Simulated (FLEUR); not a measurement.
# CuPd (Skaergaardite) in FLEUR: convergence with lnonsphr

Input of the first run (lnonsphr 3); the others differ in this setting and in those tied to it:

The input inp.xml:

```xml
<?xml version="1.0" encoding="UTF-8" standalone="no"?>
<fleurInput fleurInputVersion="0.39">
   <comment>
      CuPd                                                                                                
   </comment>
   <calculationSetup>
      <cutoffs Kmax="4.85" Gmax="15.0" GmaxXC="15.0" numbands="0"/>
      <scfLoop itmax="60" minDistance="0.00001" maxIterBroyd="15" imix="Anderson" alpha="0.05" precondParam="0.0" spinf="2.0" sdNocoIR="T"/>
      <coreElectrons ctail="T" frcor="F" kcrel="0" coretail_lmax="0"/>
      <xcFunctional name="vwn" relativisticCorrections="F"/>
      <magnetism jspins="1"/>
      <soc l_soc="F" theta="0.0" phi="0.0" spav="F"/>
      <expertModes spex="0" secvar="F"/>
      <geometryOptimization l_f="T" forcealpha="1.0" forcemix="BFGS" epsdisp="0.0005" epsforce="0.0002"/>
      <ldaU l_linMix="F" mixParam="0.05" spinf="1.0"/>
   </calculationSetup>
   <cell>
      <bzIntegration valenceElectrons="37.0" mode="hist" fermiSmearingEnergy="0.00183747">
         <kPointListSelection listName="default-1"/>
         <!-- k-points included here -->
         <xi:include xmlns:xi="http://www.w3.org/2001/XInclude" href="kpts.xml"> </xi:include>
      </bzIntegration>
      <!-- symmetry operations included here -->
      <xi:include xmlns:xi="http://www.w3.org/2001/XInclude" href="sym.xml"> </xi:include>
      <bulkLattice scale="1.0">
         <bravaisMatrix>
            <row-1>    5.6465016603047999     0.0000000000000000     0.0000000000000000</row-1>
            <row-2>    0.0000000000000000     5.6465016603047999     0.0000000000000000</row-2>
            <row-3>    0.0000000000000000     0.0000000000000000     5.6465016603047999</row-3>
         </bravaisMatrix>
      </bulkLattice>
   </cell>
   <atomSpecies>
      <species name="Palladium (Pd)" element="Pd" atomicNumber="46">
         <mtSphere radius="2.38" gridPoints="793" logIncrement="0.016"/>
         <atomicCutoffs lmax="10" lnonsphr="3"/>
         <electronConfig flipSpins="F">
            <coreConfig>(1s1/2) (2s1/2) (2p1/2) (2p3/2) (3s1/2) (3p1/2) (3p3/2) (3d3/2) (3d5/2)</coreConfig>
            <valenceConfig>(4s1/2) (4p1/2) (4p3/2) (5s1/2) (4d3/2) (4d5/2)</valenceConfig>
            <stateOccupation state="(5s1/2)" spinUp="0.500000" spinDown="0.500000"/>
            <stateOccupation state="(4d3/2)" spinUp="1.800000" spinDown="1.800000"/>
            <stateOccupation state="(4d5/2)" spinUp="2.700000" spinDown="2.700000"/>
         </electronConfig>
         <energyParameters s="5" p="5" d="4" f="4"/>
         <lo type="SCLO" l="0" n="4" eDeriv="0"/>
         <lo type="SCLO" l="1" n="4" eDeriv="0"/>
         <lo type="SCLO" l="1" n="4" eDeriv="1"/>
         <lo type="SCLO" l="2" n="4" eDeriv="2"/>
         <lo type="SCLO" l="3" n="4" eDeriv="2"/>
      </species>
      <species name="Copper (Cu)" element="Cu" atomicNumber="29">
         <mtSphere radius="2.02" gridPoints="675" logIncrement="0.018"/>
         <atomicCutoffs lmax="8" lnonsphr="3"/>
         <electronConfig flipSpins="F">
            <coreConfig>(1s1/2) (2s1/2) (2p1/2) (2p3/2)</coreConfig>
            <valenceConfig>(3s1/2) (3p1/2) (3p3/2) (4s1/2) (3d3/2) (3d5/2)</valenceConfig>
            <stateOccupation state="(4s1/2)" spinUp="0.500000" spinDown="0.500000"/>
         </electronConfig>
         <energyParameters s="4" p="4" d="3" f="4"/>
         <lo type="SCLO" l="0" n="3" eDeriv="0"/>
         <lo type="SCLO" l="1" n="3" eDeriv="0"/>
         <lo type="SCLO" l="1" n="3" eDeriv="1"/>
         <lo type="SCLO" l="2" n="3" eDeriv="2"/>
         <lo type="SCLO" l="3" n="4" eDeriv="2"/>
      </species>
   </atomSpecies>
   <atomGroups>
      <atomGroup species="Palladium (Pd)">
         <relPos label="                   1">.4995150000 .4893330000 -.4930490000</relPos>
         <force calculate="T" relaxXYZ="TTT"/>
      </atomGroup>
      <atomGroup species="Copper (Cu)">
         <relPos label="                   2">-.0139690000 -.0123530000 -.0054150000</relPos>
         <force calculate="T" relaxXYZ="TTT"/>
      </atomGroup>
   </atomGroups>
   <output dos="F" band="F" slice="F">
      <checks vchk="F" cdinf="F"/>
      <bandDOS minEnergy="-.5*Htr" maxEnergy="0.5*Htr" sigma="0.015" storeEVData="T"/>
      <vacuumDOS vacdos="F" integ="F" star="F" nstars="0" locx1="0.0" locy1="0.0" locx2="0.0" locy2="0.0" nstm="0" tworkf="0.0"/>
      <unfoldingBand unfoldBand="F" supercellX="1" supercellY="1" supercellZ="1"/>
      <plotting iplot="0" polar="F">
         <plot TwoD="T" vec1="  1.0  0.0  0.0" vec2="  0.0  1.0  0.0" vec3="  0.0  0.0  1.0" zero="  0.0  0.0  0.0" file="plot"/>
      </plotting>
      <chargeDensitySlicing numkpt="0" minEigenval="0.0" maxEigenval="0.0" nnne="0" pallst="F"/>
      <specialOutput eonly="F"/>
      <moessbauerParams electricFieldGradient="T" isomerShift="T" coreHyperfine="T" valenceHyperfine="T"/>
      <magneticCircularDichroism mcd="F" energyLo="-10.0" energyUp="0.0"/>
   </output>
  <!-- We include the file relax.xml here to enable relaxations (see documentation) -->
  <xi:include xmlns:xi="http://www.w3.org/2001/XInclude" href="relax.xml"> <xi:fallback/> </xi:include>
</fleurInput>
```

crystal.txt

```
CuPd
&input cartesian=F /
2.9880000000  0.0000000000  0.0000000000
0.0000000000  2.9880000000  0.0000000000
0.0000000000  0.0000000000  2.9880000000
1.8897261246
1.0 1.0 1.0

2
46 0.4995150000  0.4893330000  0.5069510000
29 -0.0139690000  -0.0123530000  -0.0054150000

&kpt div1=4 div2=4 div3=4 gamma=T /
```

Potentials or basis: all-electron, FLAPW.

Run with:

```bash
$ inpgen -f crystal.txt -profile fastHighL
$ # inp.xml edited to the form shown
$ fleur_MPI
```

The cell isn't the ideal one: atoms moved at random.

Hardware: 1 thread of Arm Neoverse V2, on a shared host.

| lnonsphr | energy less the tightest run, at zero smearing (meV/atom) | largest force (eV/Å) | SCF cycles | CPU time (s) | peak memory (GiB) |
| --- | --- | --- | --- | --- | --- |
| 2 | refused | - | - | - | - |
| 3 | 8.03 | 0.355 | 21 | 170 | 0.18 |
| 4 | 4.37 | 0.349 | 21 | 180 | 0.18 |
| 5 | 2.34 | 0.345 | 21 | 180 | 0.18 |
| 6 | 0.84 | 0.343 | 21 | 180 | 0.18 |
| 8 | 0.00 | 0.342 | 21 | 190 | 0.17 |

Against the tightest run, the energy stays within 1 meV/atom from 6 on; the largest force stays within 0.005 eV/Å from 5 on. The tightest run that finished is the yardstick and may itself not be fully converged.

Caveat, for the tightest run too: the k mesh is coarse (spacing up to 0.53 Å⁻¹), so the values aren't converged.
